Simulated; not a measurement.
# Gd2O3 (P-3m1) in the unnamed code: band structure with HSE06

Aim: the band structure of Gd2O3 with HSE06.

Everything below comes from runs of the unnamed code. Logs are shortened: lines on timing, memory, paths and dates and some standing lists are left out, and cuts for length are marked.

## Step 1: Starting point

The structure is trigonal, space group P-3m1 (No. 164). Conventional cell: a = 3.729 Å, b = 3.729 Å, c = 5.894 Å, α = 90.00°, β = 90.00°, γ = 120.00°. Gd (site symmetry 3m) is surrounded by 4 O at 2.24 to 2.34 Å. Around O (site symmetry 3m) lie 4 Gd at 2.24 to 2.34 Å. Around O (site symmetry -3m) lie 6 Gd at 2.60 Å.

The cell comes from a database or a generator and needn't be the stable form of this composition.

## Step 2: Band structure, HSE06, collinear spin, ferromagnetic start

File input:

```
crystal:
  lattice:
    - [3.7285259174, 0.0, 0.0]
    - [-1.8642629587, 3.2289981632, 0.0]
    - [0.0, 0.0, 5.89412876]
  atoms:
    - { symbol: Gd, position: [0.3333333333, 0.6666666667, 0.24787675], spin: 7.0 }
    - { symbol: Gd, position: [0.6666666667, 0.3333333333, 0.75212325], spin: 7.0 }
    - { symbol: O, position: [0.3333333333, 0.6666666667, 0.64568913] }
    - { symbol: O, position: [0.6666666667, 0.3333333333, 0.35431087] }
    - { symbol: O, position: [0.0, 0.0, 0.0] }
hamiltonian:
  xc: hse06
  pseudopotentials: { kind: paw }
magnetization:
  spin_polarized: true
kpoints:
  mp_grid: { grid: [6, 6, 4] }
  band_path:
    path:
      - [[0.0, 0.0, 0.0], [0.5, 0.0, 0.0], [0.3333333333, 0.3333333333, 0.0], [0.0, 0.0, 0.0], [0.0, 0.0, 0.5], [0.5, 0.0, 0.5], [0.3333333333, 0.3333333333, 0.5], [0.0, 0.0, 0.5]]
      - [[0.5, 0.0, 0.5], [0.5, 0.0, 0.0]]
      - [[0.3333333333, 0.3333333333, 0.0], [0.3333333333, 0.3333333333, 0.5]]
    npoints: 4
scf:
  occupations: { method: fermi_dirac, width: 0.05 }
  n_extra_bands: 12
output:
  forces: true
  stress: true
  eigenvalues: true
  fatbands: false
  write_density: true
  write_potential: true
  elf: true
  volumetric_format: npy
```

Potentials or basis: unnamed-code PAW.

The program printed:

```text
Warning: the band count 39 (scf.n_extra_bands) hosts the net moment |M| = 14.0000 μB (N_el = 54) but caps the reachable moment at 2·n_bands − N_el = 24.0000 μB, below the 41 bands that the automatic rule leaves for it — a moment growing past the seed, or the majority channel's smearing tail, pins there with fewer empty majority states than that count leaves; raise or omit scf.n_extra_bands unless the cap is intended
Warning: output.stress: scf.convergence.dr2_threshold = 1e-7 eV (the SCF's general default) is looser than the 5e-10 eV advised for a printed stress (1e-10 eV for each atom of the cell: 5). What an SCF threshold leaves in a stress goes as its square root, and in the free energy as the threshold itself, and one threshold admits the most on a small cell: of the crystals measured, under no hybrid functional and no lock of the moments, on runs that ended without the residual-converged pass, on stresses that held no estimate of that error, the worst erred by over 100 MPa in a component at 1e-7 eV an atom and by under 5 at 1e-10. Set scf.convergence.dr2_threshold to 5e-10 eV or tighter. The threshold is an SCF's pass mark: one that does not reach it within its budget of iterations ends unconverged, or closes short of it on a stop that the run arms, and scf.convergence.dr2_threshold's page says what that costs each kind of run
Warning: output.stress: scf.exx.energy_threshold = 1e-6 eV is looser than the 5e-8 eV advised for a stress under a hybrid functional (1e-8 eV for each atom of the cell: 5). Every SCF of the exchange loop can meet its threshold on dr2 while the loop round them stops early: no threshold on dr2 bounds what that leaves in the stress. Set scf.exx.energy_threshold to 5e-8 eV or tighter. The threshold is the loop's pass mark: a loop that does not reach it within its budget of cycles ends unconverged, and scf.exx.energy_threshold's page has the law
scf.n_extra_bands = 12 over 27 filled bands (N_el = 54.0): the run solves 39 bands
GPUs: using 1 of 1 available (devices: 1).
Engine: dft, x86_64-unknown-linux-gnu
Pseudopotentials: kind: paw
Pseudopotential: Gd, paw, valence charge 18, recommended cutoff 420 eV (normal), Gd.paw
Pseudopotential: O, paw, valence charge 6, recommended cutoff 420 eV (normal), O.paw
Functional definition: HSE06
  parameter a = 0.25
  parameter omega = 0.11/bohr
  exchange = pbe_x - a*pbe_x_sr(omega) + a*exact_x_sr(omega)
  correlation = pbe_c
device memory: the entry about to start is reckoned to put 1.9 GiB on a device that reports 68.8 GiB free (of which the cap on the GPU budget leaves the run 18.0 GiB)
GPU FFT provider: cuFFT
GPU libraries: cuBLAS 13.8.2, cuFFT 12.4.0, cuSOLVER 12.3.4
Crystal: 5 atoms, lattice volume = 70.962 Å³
Basis set: ecut = 420 eV, 1387 PW (Γ), exchange–correlation on 50×50×80 points (8 copies of the dense FFT grid, shifted against one another)
Bands: 39, of which v1, the nominal top of the filled ones, is band 27 counted from 1 (26 counted from 0)
Symmetry: 12 space group operations
Space group: P-3m1 (ITA 164), of the structure as read, at distance tolerance 4.1e-5 Å
Magnetic group: BNS 164.85 (UNI 1315), of the structure as read, at distance tolerance 4.1e-5 Å
k-points: 24 of 144
Non-local potential: Gd, projectors of the file, l = 0: 3, l = 1: 2, l = 2: 2, l = 3: 3
Non-local potential: O, projectors of the file, l = 0: 2, l = 1: 2, l = 2: 1
PAW form: soft (Blöchl's): semilocal exchange-correlation on the pseudo side does not see the compensation charge
PAW frozen core: Gd, regenerated for the run's functional, and the local potential with it (the file was generated under x = pbe(κ = 0.804, μ = 0.2195149727645171), c = pbe(β = 0.06672455060314922))
PAW frozen core: O, regenerated for the run's functional, and the local potential with it (the file was generated under x = pbe(κ = 0.804, μ = 0.2195149727645171), c = pbe(β = 0.06672455060314922))
PAW one-centre angular grid: Gd, 590 points (default); XC on 96 Gauss nodes
PAW one-centre angular grid: O, 110 points (default); XC on 96 Gauss nodes
Initial density: superposition of atomic densities (chi_scale 0.1, normalization cell, long waves kept (reshape's long-wave potential 0.03 eV rms))
Starting moments: Σ|m| = 14 μB on 2 of 5 sites
Initial wavefunctions: pseudopotential atomic-orbital guess
GPU buffer pool allocated for 25000 grid points (all kernels)
GPU transforms: local potential and band sums: pruned to the plane-wave sphere, on 25×25×40
Functional: x = pbe(κ = 0.804, μ = 0.2195149727645171), c = pbe(β = 0.06672455060314922), warm-up for x = pbe(κ = 0.804, μ = 0.2195149727645171) + 0.25 (exact − pbe) at short range (hse, ω = 0.20786987370883472 Å⁻¹), c = pbe(β = 0.06672455060314922); HSE06 as pw.x's `hse` composes it (authors' and Libxc's form: `xc: wpbeh`)
iter 1 solved again at ethr=1.50e-2 eV; its pass at ethr=1.00e-1 eV (dr2=8.08e0 eV) is discarded
SCF iter   1: F=—  HF=-20370.310374 eV  |F-HF|=—  |Δ(HF+E_count)|=         —  Δρ=2.49e-1 (↑2.49e-1 ↓2.19e-1)  dr2=8.10e0  dr2_m=3.41e1  M=13.959 μB ∫|m|=13.959 μB  β_m=1.00  ethr=1.50e-2  ⟨swp⟩=2.8  Hψ=8441  notcnv=0
preconditioner: auto → none  [insulator: Δε(μ)=0.242 eV  Ē_g=10.899 eV  σ=0.050 eV  W_gap=0.59  n_scr=22 (ndim 8)  ℏωp=31.2 eV  f_vac=0.000  D(μ)=0.75/eV (n_scr^D=2)]
SCF iter   2: F=—  HF=-20366.255150 eV  |F-HF|=—  |Δ(HF+E_count)|=    4.06e0  Δρ=8.09e-2 (↑3.36e-2 ↓8.09e-2)  dr2=3.54e0  dr2_m=1.61e0  M=14.000 μB ∫|m|=14.026 μB  β_m=1.00  ethr=1.50e-2  ⟨swp⟩=4.3  Hψ=5232  notcnv=0  defer=2
SCF iter   3: F=—  HF=-20368.713506 eV  |F-HF|=—  |Δ(HF+E_count)|=    2.46e0  Δρ=1.74e-2 (↑1.70e-2 ↓1.74e-2)  dr2=5.10e-1  dr2_m=4.00e-3  M=14.000 μB ∫|m|=14.003 μB  β_m=1.00  ethr=6.56e-3  ⟨swp⟩=3.3  Hψ=4303  notcnv=0  defer=3
[... 48 lines left out ...]
SCF iter   8: F=—  HF=-20381.423327 eV  |F-HF|=—  |Δ(HF+E_count)|=   1.52e-8  Δρ=1.49e-6 (↑1.49e-6 ↓5.87e-7)  dr2=2.93e-9  dr2_m=2.18e-10  M=14.000 μB ∫|m|=14.144 μB  β_m=0.68  ethr=1.86e-11  ⟨swp⟩=5.1  Hψ=4819  notcnv=0
SCF iter   9: F=-20381.423327 eV  HF=-20381.423327 eV  |F-HF|=2.22e-10  |Δ(HF+E_count)|=  9.24e-10  Δρ=3.72e-7 (↑3.72e-7 ↓1.84e-7)  dr2=2.55e-10  dr2_m=1.12e-11  M=14.000 μB ∫|m|=14.144 μB  ethr=5.32e-12  ⟨swp⟩=4.6  Hψ=3688  notcnv=0  defer=12
SCF 3 converged in 9 iterations: F = -20381.423327 eV  dr2 = 2.55e-10
  Residual-converged pass: ⟨swp⟩=4.0  Hψ=4927  notcnv=0  max |occ|·‖R‖ = 2.7e-7 eV (tolerance 2.7e-7 eV)  dr2=2.06e-10  dr2_m=1.45e-11  dr2_onsite=1.16e-11  max |Δocc| = 0.0e0
hybrid outer 2: dexx = +1.700e-5 eV, tail = 2.81e-7 eV, Δε = 1.55e-2 eV (about 4.76e-4 eV left of the loop's levels), ΔF = 6.28e-3 eV/Å (tail 1.95e-3)
GPU FFT provider: cuFFT
GPU libraries: cuBLAS 13.8.2, cuFFT 12.4.0, cuSOLVER 12.3.4
GPU buffer pool allocated for 25000 grid points (all kernels)
GPU transforms: local potential and band sums: pruned to the plane-wave sphere, on 25×25×40
Exchange kernel: α = 0.2500, screened, ω = 0.2079 Å⁻¹, Wigner–Seitz truncation, v(0) = 1046.4607 eV·Å³, q-mesh 6×6×4, nearest image of the exchange supercell L = 22.37 Å, pair-density grid 18×18×30, without the augmentation charges, whose exchange is taken in its separable form by FFT convolution over the k-point mesh (sized by the pseudopotential files, 24×24×40 at the most), smooth part of the exact exchange by density-matrix convolution in up to 4.06 GiB of GPU memory as planned if the GPU has room (build and FFT work areas not counted)
Frozen-core exchange: fock
SCF iter   1: F=—  HF=-20381.423326 eV  |F-HF|=—  |Δ(HF+E_count)|=         —  Δρ=2.79e-6 (↑2.79e-6 ↓1.68e-6)  dr2=2.63e-9  dr2_m=2.52e-9  M=14.000 μB ∫|m|=14.144 μB  β_m=0.30  ethr=2.60e-9  ⟨swp⟩=5.2  Hψ=4466  notcnv=0
preconditioner: auto → none  [insulator: Δε(μ)=5.238 eV  Ē_g=16.522 eV  σ=0.050 eV  W_gap=1.00  n_scr=22 (ndim 8)  ℏωp=31.2 eV  f_vac=0.037  D(μ)=0.00/eV (n_scr^D=0)]
SCF iter   2: F=—  HF=-20381.423326 eV  |F-HF|=—  |Δ(HF+E_count)|=   1.31e-8  Δρ=2.10e-6 (↑2.10e-6 ↓1.62e-6)  dr2=1.79e-9  dr2_m=1.83e-9  M=14.000 μB ∫|m|=14.144 μB  β_m=0.45  ethr=4.09e-12  ⟨swp⟩=5.2  Hψ=6269  notcnv=0  defer=1
SCF iter   3: F=—  HF=-20381.423326 eV  |F-HF|=—  |Δ(HF+E_count)|=   1.31e-9  Δρ=1.19e-6 (↑1.19e-6 ↓5.77e-7)  dr2=4.40e-10  dr2_m=3.53e-10  M=14.000 μB ∫|m|=14.144 μB  β_m=0.49  ethr=3.04e-12  ⟨swp⟩=4.6  Hψ=4732  notcnv=0  defer=2
SCF iter   4: F=-20381.423326 eV  HF=-20381.423326 eV  |F-HF|=1.06e-10  |Δ(HF+E_count)|=  7.64e-11  Δρ=4.64e-7 (↑4.64e-7 ↓3.14e-7)  dr2=1.71e-10  dr2_m=5.04e-11  M=14.000 μB ∫|m|=14.144 μB  ethr=1.00e-12  ⟨swp⟩=3.5  Hψ=3546  notcnv=0
SCF 4 converged in 4 iterations: F = -20381.423326 eV  dr2 = 1.71e-10
  Residual-converged pass: ⟨swp⟩=4.0  Hψ=4726  notcnv=0  max |occ|·‖R‖ = 2.7e-7 eV (tolerance 2.7e-7 eV)  dr2=1.83e-10  dr2_m=5.10e-11  dr2_onsite=4.65e-11  max |Δocc| = 0.0e0
hybrid outer 3: dexx = +8.696e-9 eV, tail = 7.28e-10 eV, Δε = 1.59e-4 eV (about 1.23e-5 eV left of the loop's levels), ΔF = 4.68e-4 eV/Å (tail 2.12e-4)
device memory: the entry about to start is reckoned to put 0.7 GiB on a device that reports 74.2 GiB free (of which the cap on the GPU budget leaves the run 18.0 GiB)
NSCF: frozen V_eff on 39 k-points, pencils in batches of 32, up to order 172
this state was not tested for a lower state beside it, because the functional holds exact exchange (a hybrid, or Hartree-Fock), whose exchange loop this test does not read (fock_operator); the stability check (scf.self_checks: high) cannot read this state: a pseudopotential is PAW: the check reads norm-conserving sets alone
hybrid SCF converged: 3 outer / 19 inner (+10 warm-up), last move |dexx| = 8.70e-9 eV, tail = 7.28e-10 eV
Magnetization: 14.0000 μB (34.0000 up, 20.0000 down)
Absolute magnetization: 14.1445 μB (∫|ρ↑−ρ↓|, with the PAW one-centre terms)
Spin contamination: 0.0149 ħ² per cell (⟨S²⟩ above its minimum at these occupations)
Per-site moments (μB) at R_I (Å): [(6.85171913601017, 0.9249128934776581), (6.851719136010171, 0.9249128934776581), (-0.02152958733541713, 0.9249128934776581), (-0.021529587335417103, 0.9249128934776581), (-0.020542053849098383, 1.0731772845379457)]
Free energy (F): -20381.423326 eV
Frozen-core exchange: fock
Harris-Foulkes:  -20381.423326 eV  (|F-HF|=1.06e-10)
Internal energy: -20381.423326 eV  (E = F + TS)
E sigma→0 (E₀):  -20381.423326 eV
Fermi energy:    13.573271 eV
--- Per-component energies (eV) ---
  E_band       = -16.148590
  E_kinetic    = 1336.409581
  E_local      = -4537.253754  (includes V_loc(G=0)·N_el)
  E_nonlocal   = 713.847921
  E_hartree    = 1844.570643
  E_xc         = -553.238995
  E_vxc        = -630.392491  (∫ρ·V_xc dr)
  E_exx        = -175.831130  (= α·E_x^exact, valence–valence)
  E_paw        = -13338.082796  (= ΣΔE_a)
  E_vpaw       = -236.246378  (= ΣTr[D̂ρ^β])
  E_aug_tail   = 0.007240  (compensation charges beyond the density's cutoff)
  E_ewald      = -5672.643784
  E_core_change = 0.791748  (= ΣΔE_core)
  E_smearing   = -0.000000  (= −TS)
  E_closure    = -0.000001  (closes the sum)
  Σ components = -20381.423326   (vs F -20381.423326, Δ=0.00e0)
--- Forces (eV/Å), atoms counted from 1 ---
  atom   1  Gd     0.00000000    -0.00000000     0.14435670
  atom   2  Gd    -0.00000000     0.00000000    -0.14435670
  atom   3  O     -0.00000000    -0.00000000     0.04476207
  atom   4  O      0.00000000     0.00000000    -0.04476207
  atom   5  O     -0.00000000    -0.00000000     0.00000000
  max |Σ_I F_I| component: 1.39e-17 eV/Å
--- Stress (GPa, compression-positive) ---
       -0.322825      -0.000000      -0.000000
       -0.000000      -0.322825       0.000000
       -0.000000       0.000000       0.318089
  P = ⅓ Tr σ = -0.1092 GPa (-1.092 kbar)
--- Band table (eV; the first three rows and the last of 48) ---
  k-point 0 ↑: bands = ["-33.8404", "-33.7647", "-11.2172", "-9.8852", "-9.8852", "-9.7623", "-9.7623", "-9.7466", "-7.0434", "-6.7522", "-5.2125", "6.5396", "6.6238", "6.6238", "6.6387", "6.6387", "6.6969", "6.7709", "6.7709", "6.7755", "6.8227", "6.8227", "6.8356", "6.9127", "6.9166", "8.0212", "8.0212", "8.0789", "8.1151", "8.1151", "8.8080", "10.5520", "10.5520", "10.9623", "16.5625", "17.1110", "17.1110", "17.5429", "19.4494"]
  k-point 1 ↑: bands = ["-33.8295", "-33.7758", "-11.0924", "-10.0081", "-9.8698", "-9.8698", "-9.7779", "-9.7779", "-6.8841", "-6.5839", "-5.3850", "6.5924", "6.6184", "6.6184", "6.6284", "6.6284", "6.6616", "6.7977", "6.8125", "6.8125", "6.8420", "6.8420", "6.8568", "6.9133", "6.9161", "7.6106", "7.6106", "7.6367", "8.5015", "8.5015", "9.2421", "10.5416", "10.5470", "10.5470", "17.2035", "17.3873", "17.3873", "17.7743", "19.3808"]
  k-point 2 ↑: bands = ["-33.8062", "-33.7994", "-10.8896", "-10.3283", "-9.8450", "-9.8450", "-9.8029", "-9.8029", "-6.8332", "-6.1895", "-5.6946", "6.6165", "6.6165", "6.6172", "6.6172", "6.6366", "6.6842", "6.7482", "6.8557", "6.8557", "6.8735", "6.8735", "6.9145", "6.9148", "6.9649", "7.2790", "7.3964", "7.3964", "8.6701", "8.6701", "9.6904", "9.9955", "10.5493", "10.5493", "17.7087", "17.7625", "17.7625", "18.4721", "18.9430"]
  k-point 23 ↓: bands = ["-30.4425", "-30.4425", "-9.8869", "-9.8869", "-8.4760", "-7.9412", "-7.5223", "-7.5223", "-5.3679", "-4.4235", "-4.4235", "7.5364", "7.5364", "8.3803", "9.1245", "9.1245", "9.4429", "10.0271", "10.0271", "10.2379", "17.1690", "18.0181", "18.3100", "18.3100", "18.6311", "18.7897", "18.7897", "18.8182", "18.8182", "18.8446", "18.9721", "18.9721", "19.1694", "19.1694", "19.2844", "19.3089", "19.9770", "20.1887", "20.1887"]
```

It took 3.5 min on 1 × NVIDIA H100 80GB HBM3 with 2 threads of AMD EPYC 7R13 (Zen 3), shared host; peak memory 2.9 GiB.

Results:

```yaml
Free_energy: -20381.4233 eV
Pressure: -0.1 GPa
Largest_force: 0.144 eV/Å
Band_gap_on_the_k_mesh: 5.24 eV, indirect (least direct gap 5.60 eV)
Band_gap_along_the_path: 5.24 eV, indirect (least direct gap 5.60 eV)
Net_moment: 14.00 μB per cell
Absolute_moment: 14.14 μB per cell
Site_moments: Gd +6.85; O -0.02 μB
```

Forces in eV/Å, atoms in the order of the input:
```
Gd   0.000  0.000  0.144
Gd   0.000  0.000 -0.144
O    0.000  0.000  0.045
O    0.000  0.000 -0.045
O    0.000  0.000  0.000
```

Levels at the corners of the path, in eV from the valence-band top:
Spin up:
```csv
point,band 32,band 33,band 34,band 35,band 36,band 37
Γ,-0.41,-0.41,0.00,5.60,6.15,6.15
M,-0.93,-0.91,-0.40,5.50,7.19,7.43
K,-0.90,-0.90,-0.70,5.24,7.04,7.04
Γ,-0.41,-0.41,0.00,5.60,6.15,6.15
A,-0.97,-0.41,-0.41,6.75,6.80,6.80
L,-0.94,-0.80,-0.41,6.66,6.72,8.21
H,-0.79,-0.79,-0.70,6.10,6.59,8.08
A,-0.97,-0.41,-0.41,6.75,6.80,6.80
L,-0.94,-0.80,-0.41,6.66,6.72,8.21
M,-0.93,-0.91,-0.40,5.50,7.19,7.43
K,-0.90,-0.90,-0.70,5.24,7.04,7.04
H,-0.79,-0.79,-0.70,6.10,6.59,8.08
```
Spin down:
```
point  band 18  band 19  band 20  band 21  band 22  band 23
    Γ    -0.78    -0.78    -0.32     5.91     6.44     6.76
    M    -1.20    -1.11    -0.72     5.74     6.96     7.53
    K    -1.24    -1.24    -0.70     5.66     7.02     7.02
    Γ    -0.78    -0.78    -0.32     5.91     6.44     6.76
    A    -1.37    -0.78    -0.78     6.92     7.08     7.08
    L    -1.21    -0.99    -0.52     6.56     6.69     7.53
    H    -0.94    -0.94    -0.72     6.21     7.06     7.35
    A    -1.37    -0.78    -0.78     6.92     7.08     7.08
    L    -1.21    -0.99    -0.52     6.56     6.69     7.53
    M    -1.20    -1.11    -0.72     5.74     6.96     7.53
    K    -1.24    -1.24    -0.70     5.66     7.02     7.02
    H    -0.94    -0.94    -0.72     6.21     7.06     7.35
```

Caveat: the magnetic or orbital state may not be the lowest; the pressure holds a Pulay correction of +0.4 GPa for the finite cutoff; spin-orbit coupling is left out, which moves the levels of the heavy elements; the PAW data sets come from PBE, with cores solved anew for the run's functional, which leaves a small shift of forces and pressure; the thresholds are loose for stress. The state reached can hang on the start; a lower one may exist.
